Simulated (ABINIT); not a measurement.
# BaS (Fm-3m) in ABINIT: notebook

The runs below take BaS through band structure, equation of state, with AM05, BLYP.

Everything below comes from runs of ABINIT 10.8.3 (patched build). Logs are shortened: lines on timing, memory, paths and dates and some standing lists are left out, and cuts for length are marked. The log counts tension as positive stress, the text compression.

**1. The structure**

The structure is cubic, space group Fm-3m (No. 225). The conventional cell has a = 6.388 Å, b = 6.388 Å, c = 6.388 Å, α = 90.00°, β = 90.00°, γ = 90.00°. Around Ba (site symmetry m-3m) lie 6 S at 3.19 Å. Around S (site symmetry m-3m) lie 6 Ba at 3.19 Å.

**2. Band structure, AM05, spin-orbit coupling, no magnetisation**

Contents of run.abi:

```
# Datasets: ground state, then fixed potential
ndtset 2

# Pseudopotentials
pp_dirpath "./"
pseudos "Ba.GGA_PBE-JTH.xml, S.GGA_PBE-JTH.xml"

# Structure
acell 3*1.0
rprim
     0.0000000000     6.0353128105     6.0353128105
     6.0353128105     0.0000000000     6.0353128105
     6.0353128105     6.0353128105     0.0000000000
ntypat 2
znucl 56 16
natom 2
typat 1 2
xcart
     0.0000000000     0.0000000000     0.0000000000
     6.0353128105     6.0353128105     6.0353128105

# Plane-wave basis
ecut 20.0
pawecutdg 40.0

# Exchange and correlation
ixc -120135

# Bands and occupations
occopt 3
tsmear 0.00183747

# Spin
nspinor 2
nspden 1
pawspnorb 1

# SCF cycle
nstep 100

# Output
iomode 3
prtwf 0
prteig 0
prtebands 0
prtden1 1

# Dataset 1
kptopt1 4
ngkpt1 7 7 7
nshiftk1 1
shiftk1 0.0 0.0 0.0
nband1 24
tolvrs1 1.0e-9

# Dataset 2: bands along G-X-W-K-G-L-U-W-L-K
iscf2 -2
getden2 1
nband2 32
nbdbuf2 2
tolwfr2 1.0e-12
kptopt2 -9
ndivsm2 8
prteig2 1
kptbounds2
     0.0000000000     0.0000000000     0.0000000000
     0.5000000000     0.0000000000     0.5000000000
     0.5000000000     0.2500000000     0.7500000000
     0.3750000000     0.3750000000     0.7500000000
     0.0000000000     0.0000000000     0.0000000000
     0.5000000000     0.5000000000     0.5000000000
     0.6250000000     0.2500000000     0.6250000000
     0.5000000000     0.2500000000     0.7500000000
     0.5000000000     0.5000000000     0.5000000000
     0.3750000000     0.3750000000     0.7500000000
```

Potentials or basis: JTH PAW PBE v2.0.

Launch:

```bash
$ abinit run.abi > log 2>&1
```

run.abo:

```text
.Version 10.8.3 of ABINIT
 DATASET    1 : space group F4 3 2 (#209); Bravais cF (face-center cubic)
================================================================================
 Values of the parameters that define the memory need for DATASET  1.
     intxc =       0    ionmov =       0      iscf =      17    lmnmax =      18
     lnmax =       6     mgfft =      36  mpssoang =       3    mqgrid =    3001
     natom =       2  nloc_mem =       2    nspden =       1   nspinor =       2
    nsppol =       1      nsym =      24    n1xccc =       1    ntypat =       2
    occopt =       3   xclevel =       2
       mpw =        1899          nfft =       46656          nkpt =          21
 PAW method is used; the additional fine FFT grid is defined by:
   mgfftf=        50    nfftf =    125000
================================================================================
================================================================================

 DATASET    2 : space group F4 3 2 (#209); Bravais cF (face-center cubic)
================================================================================
 Values of the parameters that define the memory need for DATASET  2.
     intxc =       0    ionmov =       0      iscf =      -2    lmnmax =      18
     lnmax =       6     mgfft =      36  mpssoang =       3    mqgrid =    3001
     natom =       2  nloc_mem =       2    nspden =       1   nspinor =       2
    nsppol =       1      nsym =      24    n1xccc =       1    ntypat =       2
    occopt =       3   xclevel =       2
       mpw =        1901          nfft =       46656          nkpt =         139
 PAW method is used; the additional fine FFT grid is defined by:
   mgfftf=        50    nfftf =    125000
================================================================================
================================================================================

--------------------------------------------------------------------------------
------------- Echo of variables that govern the present computation ------------
--------------------------------------------------------------------------------
 -outvars: echo values of preprocessed input variables --------
            acell      1.0000000000E+00  1.0000000000E+00  1.0000000000E+00 Bohr
              amu      1.37327000E+02  3.20660000E+01
             ecut      2.00000000E+01 Hartree
           getden1          0
           getden2          1
             iscf1         17
             iscf2         -2
                       outvar_i_n : Printing only first  50 k-points.
[... 1846 lines left out ...]
 Atom  Sphere_radius  Integrated_density
    1        2.31519          6.50413516
    2        1.90380          3.56743674

================================================================================

 ----iterations are completed or convergence reached----

 Mean square residual over all n,k,spin=   49.577E-14; max=  99.813E-14
 reduced coordinates (array xred) for    2 atoms
       0.000000000000      0.000000000000      0.000000000000
       0.500000000000      0.500000000000      0.500000000000

 cartesian coordinates (angstrom) at end:
    1      0.00000000000000     0.00000000000000     0.00000000000000
    2      3.19374999782086     3.19374999782086     3.19374999782086
 length scales=  1.000000000000  1.000000000000  1.000000000000 bohr
              =  0.529177210544  0.529177210544  0.529177210544 angstroms
 Eigenvalues (hartree) for nkpt= 139  k points:
 kpt#   1, nband= 32, wtk=  1.00000, kpt=  0.0000  0.0000  0.0000 (reduced coord)
  -0.88813   -0.88813   -0.38769   -0.38769   -0.31514   -0.31514   -0.31514   -0.31514
  -0.30810   -0.30810    0.06718    0.06718    0.07242    0.07242    0.07242    0.07242
   0.20172    0.20172    0.21144    0.21144    0.21144    0.21144    0.21385    0.21385
   0.24581    0.24581    0.24581    0.24581    0.38896    0.38896    0.60984    0.61158
 kpt#   2, nband= 32, wtk=  1.00000, kpt=  0.0217  0.0000  0.0217 (reduced coord)
  -0.88812   -0.88812   -0.38777   -0.38777   -0.31662   -0.31662   -0.31518   -0.31518
  -0.30650   -0.30650    0.06669    0.06669    0.07160    0.07160    0.07232    0.07232
   0.20263    0.20263    0.21121    0.21121    0.21207    0.21207    0.21421    0.21421
   0.24596    0.24596    0.24709    0.24709    0.38993    0.38993    0.60782    0.61192
 kpt#   3, nband= 32, wtk=  1.00000, kpt=  0.0435  0.0000  0.0435 (reduced coord)
  -0.88809   -0.88809   -0.38800   -0.38800   -0.31941   -0.31941   -0.31529   -0.31529
  -0.30337   -0.30337    0.06468    0.06468    0.06990    0.06990    0.07202    0.07202
   0.20509    0.20509    0.21001    0.21001    0.21396    0.21396    0.21581    0.21581
   0.24643    0.24643    0.25097    0.25097    0.39283    0.39283    0.60090    0.60278
 kpt#   4, nband= 32, wtk=  1.00000, kpt=  0.0652  0.0000  0.0652 (reduced coord)
  -0.88804   -0.88804   -0.38838   -0.38838   -0.32234   -0.32234   -0.31548   -0.31548
[... 664 lines left out ...]
  -0.88607   -0.88607   -0.39803   -0.39803   -0.34263   -0.34263   -0.32460   -0.32460
  -0.27956   -0.27956    0.02944    0.02944    0.04470    0.04470    0.05000    0.05000
   0.20283    0.20283    0.28046    0.28046    0.31043    0.31043    0.31478    0.31478
   0.34888    0.34888    0.36921    0.36921    0.42735    0.42735    0.47326    0.47364
 kpt# 138, nband= 32, wtk=  1.00000, kpt=  0.3839  0.3839  0.7321 (reduced coord)
  -0.88605   -0.88605   -0.39779   -0.39779   -0.34165   -0.34165   -0.32522   -0.32522
  -0.28162   -0.28162    0.03245    0.03245    0.04646    0.04646    0.05100    0.05100
   0.19674    0.19674    0.28472    0.28472    0.31099    0.31099    0.31654    0.31654
   0.34289    0.34289    0.36440    0.36440    0.43041    0.43041    0.47547    0.47547
 kpt# 139, nband= 32, wtk=  1.00000, kpt=  0.3750  0.3750  0.7500 (reduced coord)
  -0.88603   -0.88603   -0.39759   -0.39759   -0.34073   -0.34073   -0.32564   -0.32564
  -0.28348   -0.28348    0.03526    0.03526    0.04811    0.04811    0.05154    0.05154
   0.19108    0.19108    0.28928    0.28928    0.31163    0.31163    0.31955    0.31955
   0.33684    0.33684    0.35981    0.35981    0.42926    0.42926    0.48030    0.48031

== END DATASET(S) ==============================================================
================================================================================

 -outvars: echo values of variables after computation  --------
            acell      1.0000000000E+00  1.0000000000E+00  1.0000000000E+00 Bohr
           etotal1    -3.6267145855E+01
            fcart1    -0.0000000000E+00 -0.0000000000E+00 -0.0000000000E+00
                      -0.0000000000E+00 -0.0000000000E+00 -0.0000000000E+00
            rprim      0.0000000000E+00  6.0353128105E+00  6.0353128105E+00
                       6.0353128105E+00  0.0000000000E+00  6.0353128105E+00
                       6.0353128105E+00  6.0353128105E+00  0.0000000000E+00
           strten1     1.5210867347E-06  1.5210867347E-06  1.5210867347E-06
                       0.0000000000E+00  0.0000000000E+00  0.0000000000E+00
           xangst      0.0000000000E+00  0.0000000000E+00  0.0000000000E+00
                       3.1937499978E+00  3.1937499978E+00  3.1937499978E+00
             xred      0.0000000000E+00  0.0000000000E+00  0.0000000000E+00
                       5.0000000000E-01  5.0000000000E-01  5.0000000000E-01
 Calculation completed.
```

It took 5.8 min on 1 thread of Arm Neoverse V2, shared host; peak memory 0.36 GiB.

Results:

- Free energy: -986.8793 eV
- Pressure: 0.0 GPa
- Band gap on the k mesh: 2.10 eV, indirect (least direct gap 2.21 eV)
- Band gap along the path: 2.04 eV, indirect (least direct gap 2.14 eV)
- Valence electrons inside the program's atomic spheres: Ba 6.50; S 3.57

Levels at the corners of the path, in eV from the valence-band top:
```tsv
point	band 13	band 14	band 15	band 16	band 17	band 18	band 19	band 20
Γ	0.00	0.00	0.00	0.00	3.52	3.52	3.78	3.78
X	-0.24	-0.24	-0.10	-0.10	2.04	2.04	5.86	5.86
W	-0.61	-0.61	-0.47	-0.47	4.21	4.21	4.24	4.24
K	-0.66	-0.66	-0.57	-0.57	3.23	3.23	5.90	5.90
Γ	0.00	0.00	0.00	0.00	3.52	3.52	3.78	3.78
L	-1.15	-1.15	-1.12	-1.12	5.49	5.49	5.58	5.58
U	-0.66	-0.66	-0.57	-0.57	3.23	3.23	5.90	5.90
W	-0.61	-0.61	-0.47	-0.47	4.21	4.21	4.24	4.24
L	-1.15	-1.15	-1.12	-1.12	5.49	5.49	5.58	5.58
K	-0.66	-0.66	-0.57	-0.57	3.23	3.23	5.90	5.90
```

Caveat: this set's barium file shifts pressures by 1.5 GPa and gaps by 0.1 eV against other sets; the PAW data sets were made with another functional, which shifts forces and pressure a little. AM05 gaps usually lie below the measured ones, often by a third to a half.

**3. Equation of state, BLYP**

Contents of run.abi:

```
ndtset 7
getwfk -1
scalecart1 3*0.9795861087
scalecart2 3*0.9864848297
scalecart3 3*0.9932883884
scalecart4 3*1.0000000000
scalecart5 3*1.0066227096
scalecart6 3*1.0131594038
scalecart7 3*1.0196128224

pp_dirpath "./"
pseudos "Ba.GGA_PBE-JTH.xml, S.GGA_PBE-JTH.xml"

acell 4.5166445648 4.5166445648 4.5166445648 Angstrom
rprim
     0.0000000000     0.7071067812     0.7071067812
     0.7071067812     0.0000000000     0.7071067812
     0.7071067812     0.7071067812     0.0000000000
ntypat 2
znucl 56 16
natom 2
typat 1 2
xred
     0.0000000000     0.0000000000     0.0000000000
     0.5000000000     0.5000000000     0.5000000000

ecut 544.227725 eV
pawecutdg 40.0

kptopt 1
ngkpt 7 7 7
nshiftk 1
shiftk 0.0 0.0 0.0

ixc -106131

nband 12
occopt 3
tsmear 0.05 eV

nstep 100
tolvrs 1.0e-9

iomode 3
prtwf 1
prtden 0
prteig 0
prtebands 0
```

Potentials or basis: JTH PAW PBE v2.0.

Launch:

```bash
$ abinit run.abi > log 2>&1
```

Wall time 95 s (1 thread of Arm Neoverse V2, shared host); peak memory 0.16 GiB.

It converged, with:

```
Equilibrium volume : 35.30 Å³/atom (rough: see the caveat)
Bulk modulus       : 36 GPa (rough)
```

Energy against volume, from the lowest point:
```tsv
volume (Å³/atom)	energy (meV/atom)
30.622	90.29
31.273	63.59
31.925	42.38
32.576	25.75
33.228	13.46
33.879	5.03
34.531	0.00
```

Caveat: pressures at fixed basis lie under the slope of the energies; this set's barium file shifts pressures by 1.5 GPa and gaps by 0.1 eV against other sets; the minimum lies near or beyond the end of the volumes run; the PAW data sets were made with another functional, which shifts forces and pressure a little. Spin-orbit coupling is left out, which matters for the levels of Ba.
